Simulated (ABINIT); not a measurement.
# MnS (Fm-3m) in ABINIT: notebook

The runs below take MnS through single point, relaxation of cell and atoms, with PBE, PBEsol, LDA.

Everything below comes from runs of ABINIT 10.8.3 (patched build). Logs are shortened: lines on timing, memory, paths and dates and some standing lists are left out, and cuts for length are marked. The log counts tension as positive stress, the text compression.

### 1 Starting point

It takes space group Fm-3m (No. 225, cubic). Conventional cell: a = 5.209 Å, b = 5.209 Å, c = 5.209 Å, α = 90.00°, β = 90.00°, γ = 90.00°. Mn (site symmetry m-3m) has 6 S at 2.60 Å as nearest neighbours. S (site symmetry m-3m) has 6 Mn at 2.60 Å as nearest neighbours.

### 2 Single point, PBE, collinear spin, ferromagnetic start

File run.abi:

```
# Pseudopotentials
pp_dirpath "./"
pseudos "Mn.upf, S.upf"

# Structure
acell 3.6833192232 3.6833192232 3.6833192232 Angstrom
rprim
     0.0000000000     0.7071067812     0.7071067812
     0.7071067812     0.0000000000     0.7071067812
     0.7071067812     0.7071067812     0.0000000000
ntypat 2
znucl 25 16
natom 2
typat 1 2
xred
     0.0000000000     0.0000000000     0.0000000000
     0.5000000000     0.5000000000     0.5000000000

# Plane-wave basis
ecut 1251.723767 eV

# k points
kptopt 1
ngkpt 7 7 7
nshiftk 1
shiftk 0.0 0.0 0.0

# Exchange and correlation
ixc 11

# Bands and occupations
nband 16
occopt 3
tsmear 0.05 eV

# Spin
nsppol 2
spinat
     0.0000000000     0.0000000000     4.0000000000
     0.0000000000     0.0000000000     0.0000000000

# SCF cycle
nstep 100
tolvrs 1.0e-10

# Output
iomode 3
prtwf 0
prtden 0
prteig 0
prtebands 0
enunit 2
```

Potentials or basis: PseudoDojo NC SR PBE v0.4.1 standard.

Command:

```bash
$ mpirun --bind-to none -np 4 abinit run.abi > log 2>&1
```

run.abo:

```text
.Version 10.8.3 of ABINIT
 Symmetries : space group Fm -3 m (#225); Bravais cF (face-center cubic)
================================================================================
 Values of the parameters that define the memory need of the present run
     intxc =       0    ionmov =       0      iscf =       7    lmnmax =       6
     lnmax =       6     mgfft =      45  mpssoang =       3    mqgrid =    3001
     natom =       2  nloc_mem =       1    nspden =       2   nspinor =       1
    nsppol =       2      nsym =      48    n1xccc =    2501    ntypat =       2
    occopt =       3   xclevel =       2
       mpw =        3584          nfft =       91125          nkpt =          20
================================================================================
================================================================================

--------------------------------------------------------------------------------
------------- Echo of variables that govern the present computation ------------
--------------------------------------------------------------------------------
 -outvars: echo values of preprocessed input variables --------
            acell      6.9604645661E+00  6.9604645661E+00  6.9604645661E+00 Bohr
              amu      5.49380500E+01  3.20660000E+01
             ecut      4.60000000E+01 Hartree
           enunit           2
              ixc          11
         kptrlatt        7    0    0      0    7    0      0    0    7
          kptrlen      4.87232520E+01
            natom           2
            nband          16
            ngfft          45      45      45
             nkpt          20
           nspden           2
           nsppol           2
            nstep         100
             nsym          48
           ntypat           2
           occopt           3
           prtden           0
        prtebands           0
           prteig           0
            prtwf           0
            rprim      0.0000000000E+00  7.0710678120E-01  7.0710678120E-01
                       7.0710678120E-01  0.0000000000E+00  7.0710678120E-01
                       7.0710678120E-01  7.0710678120E-01  0.0000000000E+00
          spgroup         225
           spinat      0.0000000000E+00  0.0000000000E+00  4.0000000000E+00
                       0.0000000000E+00  0.0000000000E+00  0.0000000000E+00
           tolvrs      1.00000000E-10
           tsmear      1.83746611E-03 Hartree
            typat      1  2
           xangst      0.0000000000E+00  0.0000000000E+00  0.0000000000E+00
                       2.6045000000E+00  2.6045000000E+00  2.6045000000E+00
            xcart      0.0000000000E+00  0.0000000000E+00  0.0000000000E+00
                       4.9217916950E+00  4.9217916950E+00  4.9217916950E+00
             xred      0.0000000000E+00  0.0000000000E+00  0.0000000000E+00
                       5.0000000000E-01  5.0000000000E-01  5.0000000000E-01
            znucl       25.00000   16.00000

================================================================================

 chkinp: Checking input parameters for consistency.

================================================================================
== DATASET  1 ==================================================================

--- !DatasetInfo
iteration_state: {dtset: 1, }
dimensions: {natom: 2, nkpt: 20, mband: 16, nsppol: 2, nspinor: 1, nspden: 2, mpw: 3584, }
cutoff_energies: {ecut:  46.0, pawecutdg:  -1.0, }
electrons: {nelect:   2.10000000E+01, charge:   0.00000000E+00, occopt:   3.00000000E+00, tsmear:   1.83746611E-03, }
meta: {optdriver: 0, ionmov: 0, optcell: 0, iscf: 7, paral_kgb: 0, }
...

 Exchange-correlation functional for the present dataset will be:
  GGA: Perdew-Burke-Ernzerhof functional - ixc=11
  J.P.Perdew, K.Burke, M.Ernzerhof, PRL 77, 3865 (1996)

 Real(R)+Recip(G) space primitive vectors, cartesian coordinates (Bohr,Bohr^-1):
 R(1)=  0.0000000  4.9217917  4.9217917  G(1)= -0.1015890  0.1015890  0.1015890
 R(2)=  4.9217917  0.0000000  4.9217917  G(2)=  0.1015890 -0.1015890  0.1015890
 R(3)=  4.9217917  4.9217917  0.0000000  G(3)=  0.1015890  0.1015890 -0.1015890
 Unit cell volume ucvol=  2.3845129E+02 bohr^3
 Angles (23,13,12)=  6.00000000E+01  6.00000000E+01  6.00000000E+01 degrees

 getcut: wavevector=  0.0000  0.0000  0.0000  ngfft=  45  45  45
         ecut(hartree)=     46.000   => boxcut(ratio)=   2.07048

[... 59 lines left out ...]
- [  0.00000000E+00,   8.87019236E-05,   0.00000000E+00, ]
- [  0.00000000E+00,   0.00000000E+00,   8.87019236E-05, ]
pressure_GPa:  -2.6097E+00
xred      :
- [  0.0000E+00,   0.0000E+00,   0.0000E+00, Mn]
- [  5.0000E-01,   5.0000E-01,   5.0000E-01,  S]
cartesian_forces: # hartree/bohr
- [ -0.00000000E+00,  -0.00000000E+00,  -0.00000000E+00, ]
- [ -0.00000000E+00,  -0.00000000E+00,  -0.00000000E+00, ]
force_length_stats: {min:   0.00000000E+00, max:   0.00000000E+00, mean:   0.00000000E+00, }
...

 Integrated electronic and magnetization densities in atomic spheres:
 ------------------------------------------------------------------------------------------------------------
 Radius=ratsph(iatom), smearing ratsm=  0.0000. Diff(up-dn)=approximate z local magnetic moment.
    Atom    Radius    up_density   dn_density  Total(up+dn)  Diff(up-dn)
    1 Mn   2.00000     8.422133     4.347332     12.769465     4.074802
    2  S   2.00000     2.027276     1.901130      3.928406     0.126146
 ------------------------------------------------------------------------------------------------------------
  Sum:                10.449410     6.248462     16.697872     4.200948
 Total magnetization (from the atomic spheres):                4.200948
 Total magnetization (exact up - dn):                          4.730512

================================================================================

 ----iterations are completed or convergence reached----

 Mean square residual over all n,k,spin=   42.061E-08; max=  23.466E-05
 reduced coordinates (array xred) for    2 atoms
       0.000000000000      0.000000000000      0.000000000000
       0.500000000000      0.500000000000      0.500000000000
 rms dE/dt=  0.0000E+00; max dE/dt=  0.0000E+00; dE/dt below (all hartree)
    1       0.000000000000      0.000000000000      0.000000000000
    2       0.000000000000      0.000000000000      0.000000000000

 cartesian coordinates (angstrom) at end:
    1      0.00000000000000     0.00000000000000     0.00000000000000
    2      2.60450000004904     2.60450000004904     2.60450000004904

 cartesian forces (hartree/bohr) at end:
    1     -0.00000000000000    -0.00000000000000    -0.00000000000000
    2     -0.00000000000000    -0.00000000000000    -0.00000000000000
 frms,max,avg= 0.0000000E+00 0.0000000E+00   0.000E+00  0.000E+00  0.000E+00 h/b

 cartesian forces (eV/Angstrom) at end:
    1     -0.00000000000000    -0.00000000000000    -0.00000000000000
    2     -0.00000000000000    -0.00000000000000    -0.00000000000000
 frms,max,avg= 0.0000000E+00 0.0000000E+00   0.000E+00  0.000E+00  0.000E+00 e/A
 length scales=  6.960464566139  6.960464566139  6.960464566139 bohr
              =  3.683319223200  3.683319223200  3.683319223200 angstroms
 Fermi (or HOMO) energy (hartree) =   0.27638   Average Vxc (hartree)=  -0.39658
 Magnetization (Bohr magneton)=  4.73051194E+00
 Total spin up =  1.28652560E+01   Total spin down =  8.13474403E+00
 Eigenvalues (hartree) for nkpt=  20  k points, SPIN UP:
 kpt#   1, nband= 16, wtk=  0.00292, kpt=  0.0000  0.0000  0.0000 (reduced coord)
  -2.73086   -1.58784   -1.58784   -1.58784   -0.26119    0.14697    0.14697    0.14697
   0.15067    0.15067    0.20575    0.20575    0.20575    0.33783    0.58645    0.58645
      occupation numbers for kpt#   1
   1.00000    1.00000    1.00000    1.00000    1.00000    1.00000    1.00000    1.00000
   1.00000    1.00000    1.00000    1.00000    1.00000    0.00000    0.00000    0.00000
 prteigrs : prtvol=0 or 1, do not print more k-points.

 Eigenvalues (hartree) for nkpt=  20  k points, SPIN DOWN:
 kpt#   1, nband= 16, wtk=  0.00292, kpt=  0.0000  0.0000  0.0000 (reduced coord)
  -2.57255   -1.41984   -1.41984   -1.41984   -0.25056    0.21360    0.21360    0.21360
   0.29008    0.29008    0.29008    0.29203    0.29203    0.37431    0.62586    0.62586
      occupation numbers for kpt#   1
   1.00000    1.00000    1.00000    1.00000    1.00000    1.00000    1.00000    1.00000
   0.00058    0.00058    0.00058    0.00020    0.00020    0.00000    0.00000    0.00000
 prteigrs : prtvol=0 or 1, do not print more k-points.

 Fermi (or HOMO) energy (eV) =   7.52063   Average Vxc (eV)= -10.79159
 Eigenvalues (   eV  ) for nkpt=  20  k points, SPIN UP:
 kpt#   1, nband= 16, wtk=  0.00292, kpt=  0.0000  0.0000  0.0000 (reduced coord)
 -74.31055  -43.20738  -43.20738  -43.20738   -7.10742    3.99927    3.99927    3.99927
   4.09985    4.09985    5.59869    5.59869    5.59869    9.19285   15.95802   15.95802
 prteigrs : prtvol=0 or 1, do not print more k-points.

 Eigenvalues (   eV  ) for nkpt=  20  k points, SPIN DOWN:
 kpt#   1, nband= 16, wtk=  0.00292, kpt=  0.0000  0.0000  0.0000 (reduced coord)
 -70.00273  -38.63580  -38.63580  -38.63580   -6.81811    5.81232    5.81232    5.81232
   7.89342    7.89342    7.89342    7.94652    7.94652   10.18554   17.03052   17.03052
 prteigrs : prtvol=0 or 1, do not print more k-points.

--- !EnergyTerms
iteration_state     : {dtset: 1, }
comment             : Components of total free energy in Hartree
kinetic             :  5.25946863899595E+01
hartree             :  3.60592916597204E+01
xc                  : -2.15618380162497E+01
Ewald energy        : -7.07466410060416E+01
psp_core            :  2.21697863193640E+00
local_psp           : -1.12562487516506E+02
non_local_psp       : -5.99512094616266E+00
internal            : -1.19995130803343E+02
'-kT*entropy'       : -1.68915007712061E-04
total_energy        : -1.19995299718351E+02
total_energy_eV     : -3.26523844833831E+03
band_energy         : -1.31550879047441E+01
...

 Cartesian components of stress tensor (hartree/bohr^3)
  sigma(1 1)=  8.87019236E-05  sigma(3 2)=  0.00000000E+00
  sigma(2 2)=  8.87019236E-05  sigma(3 1)=  0.00000000E+00
  sigma(3 3)=  8.87019236E-05  sigma(2 1)=  0.00000000E+00

-Cartesian components of stress tensor (GPa)         [Pressure= -2.6097E+00 GPa]
- sigma(1 1)=  2.60970069E+00  sigma(3 2)=  0.00000000E+00
- sigma(2 2)=  2.60970069E+00  sigma(3 1)=  0.00000000E+00
- sigma(3 3)=  2.60970069E+00  sigma(2 1)=  0.00000000E+00

== END DATASET(S) ==============================================================
================================================================================

 -outvars: echo values of variables after computation  --------
            acell      6.9604645661E+00  6.9604645661E+00  6.9604645661E+00 Bohr
           etotal     -1.1999529972E+02
            fcart     -0.0000000000E+00 -0.0000000000E+00 -0.0000000000E+00
                      -0.0000000000E+00 -0.0000000000E+00 -0.0000000000E+00
            rprim      0.0000000000E+00  7.0710678120E-01  7.0710678120E-01
                       7.0710678120E-01  0.0000000000E+00  7.0710678120E-01
                       7.0710678120E-01  7.0710678120E-01  0.0000000000E+00
           strten      8.8701923639E-05  8.8701923639E-05  8.8701923639E-05
                       0.0000000000E+00  0.0000000000E+00  0.0000000000E+00
           xangst      0.0000000000E+00  0.0000000000E+00  0.0000000000E+00
                       2.6045000000E+00  2.6045000000E+00  2.6045000000E+00
             xred      0.0000000000E+00  0.0000000000E+00  0.0000000000E+00
                       5.0000000000E-01  5.0000000000E-01  5.0000000000E-01
 Calculation completed.
```

Run time: 24 s. Hardware: 4 MPI ranks of Arm Neoverse V2, shared host; peak memory 0.44 GiB.

Results:

```yaml
Free_energy: -3265.2384 eV
Pressure: -2.6 GPa
Band_gap_on_the_k_mesh: none (metal or under the smearing width)
Net_moment: 4.73 μB per cell
Site_moments: Mn +4.07; S +0.13 μB
Valence_electrons_inside_the_program's_atomic_spheres: Mn 12.77; S 3.93
```

Caveat: a cell with one magnetic atom can't hold antiferromagnetic order, which such compounds often take; semilocal functionals often make such compounds metallic where correlation or magnetic order opens a gap, which also shifts bond lengths. With open d or f shells a metallic result of PBE can be an artefact of self-interaction; +U or a hybrid may open a gap.

### 3 Single point, PBEsol, collinear spin, ferromagnetic start

run.abi, as its differences from that of step 2:

```diff
@@ -2,6 +2,6 @@
 pp_dirpath "./"
-pseudos "Mn.upf, S.upf"
+pseudos "Mn.GGA_PBE-JTH.xml, S.GGA_PBE-JTH.xml"
 
 # Structure
-acell 3.6833192232 3.6833192232 3.6833192232 Angstrom
+acell 6.9604645614 6.9604645614 6.9604645614
 rprim
@@ -19,3 +19,5 @@
 # Plane-wave basis
-ecut 1251.723767 eV
+ecut 22.0
+pawecutdg 44.0
+pawxcdev 0
 
@@ -28,3 +30,3 @@
 # Exchange and correlation
-ixc 11
+ixc -116133
 
@@ -43,3 +45,3 @@
 nstep 100
-tolvrs 1.0e-10
+tolvrs 1.0e-9
 
@@ -48,3 +50,2 @@
 prtwf 0
-prtden 0
 prteig 0
@@ -52 +53,5 @@
 enunit 2
+prtden 1
+prtvha 1
+prtvclmb 1
+prtpot 1
```

Potentials or basis: JTH PAW PBE v2.0.

Command:

```bash
$ mpirun --bind-to none -np 4 abinit run.abi > log 2>&1
```

Run time: 26 s. Hardware: 4 MPI ranks of Arm Neoverse V1, shared host; peak memory 0.52 GiB.

Results (log left out):

* Free energy: -3131.4695 eV
* Band gap on the k mesh: none (metal or under the smearing width)
* Net moment: 4.66 μB per cell
* Site moments: Mn +4.09; S +0.11 μB
* Valence electrons inside the program's atomic spheres: Mn 12.96; S 3.57

Levels at points of the mesh, in eV from the Fermi level:
Spin up:
| k point | band 9 | band 10 | band 11 | band 12 | band 13 | band 14 | band 15 | band 16 |
| --- | --- | --- | --- | --- | --- | --- | --- | --- |
| (0.00, 0.00, 0.00) | -3.30 | -3.30 | -1.93 | -1.93 | -1.93 | 1.54 | 8.39 | 8.39 |
Spin down:
| k point | band 5 | band 6 | band 7 | band 8 | band 9 | band 10 | band 11 | band 12 |
| --- | --- | --- | --- | --- | --- | --- | --- | --- |
| (0.00, 0.00, 0.00) | -14.33 | -1.68 | -1.68 | -1.68 | 0.22 | 0.22 | 0.22 | 0.30 |

Caveat: the cutoff is too short for stress, so the log's stress isn't used; Libxc's GGAs can fail where the two spin gradients oppose each other; the PAW data sets were made with another functional, which shifts forces and pressure a little; a cell with one magnetic atom can't hold antiferromagnetic order, which such compounds often take; semilocal functionals often make such compounds metallic where correlation or magnetic order opens a gap, which also shifts bond lengths.

### 4 Relaxation of cell and atoms, LDA, collinear spin, ferromagnetic start

File run.abi:

```
pp_dirpath "./"
pseudos "Mn.upf, S.upf"

acell 3*1.0
rprim
     0.0000000000     4.9217916916     4.9217916916
     4.9217916916     0.0000000000     4.9217916916
     4.9217916916     4.9217916916     0.0000000000
ntypat 2
znucl 25 16
natom 2
typat 1 2
chkprim 0
chksymtnons 0
tolsym 1.0e-6
xred
            0.0            0.0            0.0
            1/2            1/2            1/2

ecut 1306.146540 eV
ecutsm 0.5

kptopt 1
ngkpt 7 7 7
nshiftk 1
shiftk 0.0 0.0 0.0

ixc 7

nband 16
occopt 3
tsmear 0.05 eV

nsppol 2
spinat
     0.0000000000     0.0000000000     4.0000000000
     0.0000000000     0.0000000000     0.0000000000

nstep 80
tolvrs 1.0e-12

iomode 3
prteig 0
prtebands 0
prtwf 0
prtden 0

ionmov 2
optcell 2
ntime 50
tolmxf 2.0e-5
dilatmx 1.08
```

Potentials or basis: PseudoDojo NC SR LDA v0.4.1 standard.

Command:

```bash
$ mpirun --bind-to none -np 4 abinit run.abi > log 2>&1
```

Run time: 3.9 min. Hardware: 4 MPI ranks of Arm Neoverse V1, shared host; peak memory 0.48 GiB.

Results (log left out):

| Property | Result |
| --- | --- |
| Free energy | -3262.3489 eV |
| Relaxed volume | 13.63 Å³/atom |
| Relaxed cell | a = 3.379 Å, b = 3.379 Å, c = 3.379 Å, α = 60.00°, β = 60.00°, γ = 60.00° |
| Space group after relaxing (to 0.05 Å) | Fm-3m (No. 225) |
| Energy gained by relaxing | 156.6 meV/atom |
| Ionic steps | 6 |
| Pressure after relaxing | 0.0 GPa |
| Band gap on the k mesh | none (metal or under the smearing width) |
| Net moment | 3.42 μB per cell |
| Site moments | Mn +3.05; S +0.06 μB |

The path:
```tsv
step	energy change (eV)	largest force (eV/Å)	pressure (GPa)	volume (Å³)
1	0.0000	0.0000	-11.26	35.33
2	-0.0789	0.0000	-9.70	34.13
3	-0.2979	0.0000	-2.25	28.57
4	-0.3131	0.0000	-0.29	27.33
5	-0.3130	0.0000	0.56	27.16
6	-0.3132	0.0000	0.00	27.27
```

Final structure:
```yaml
crystal:
  lattice:
    - [0.00000, 2.38901, 2.38901]
    - [2.38901, 0.00000, 2.38901]
    - [2.38901, 2.38901, 0.00000]
  atoms:
    - { symbol: Mn, position: [0.00000, 0.00000, 0.00000] }
    - { symbol: S, position: [0.50000, 0.50000, 0.50000] }
```

Caveat: the volume moved by over 15 %; the volume moved by -23 % from the deposited cell, more than functionals usually miss; a cell with one magnetic atom can't hold antiferromagnetic order, which such compounds often take; semilocal functionals often make such compounds metallic where correlation or magnetic order opens a gap, which also shifts bond lengths. Zero-point motion and thermal expansion aren't in these numbers.

### 5 The runs side by side

```tsv
task	level	potentials or basis	cell	cutoff (eV)	fine-grid cutoff	cell freedom (optcell)	optimiser (ionmov)	cutoff smearing ecutsm (Ha)	force stop (Ha/bohr)	gap on the mesh (eV)	pressure (GPa)	moment (μB)
single point	PBE	PseudoDojo NC SR PBE v0.4.1 standard	as given	1252	-	-	-	-	-	none	-2.6	4.73
single point	PBEsol	JTH PAW PBE v2.0	as given	599	1197.3 eV	-	-	-	-	none	-	4.66
relaxation of cell and atoms	LDA	PseudoDojo NC SR LDA v0.4.1 standard	relaxed	1306	-	2	2	0.5	2e-05	none	0.0	3.42
```

Alike in all rows: spin collinear, ferromagnetic start; k mesh 7 × 7 × 7; smearing fermi-dirac 0.05 eV.

Caveats: a cell with one magnetic atom can't hold antiferromagnetic order, which such compounds often take; semilocal functionals often make such compounds metallic where correlation or magnetic order opens a gap, which also shifts bond lengths; Libxc's GGAs can fail where the two spin gradients oppose each other (some runs); the PAW data sets were made with another functional, which shifts forces and pressure a little (some runs); the volume moved by over 15 % (some runs); the volume moved by -23 % from the deposited cell, more than functionals usually miss (some runs).

Absolute energies hang on the potentials; compare differences alone.
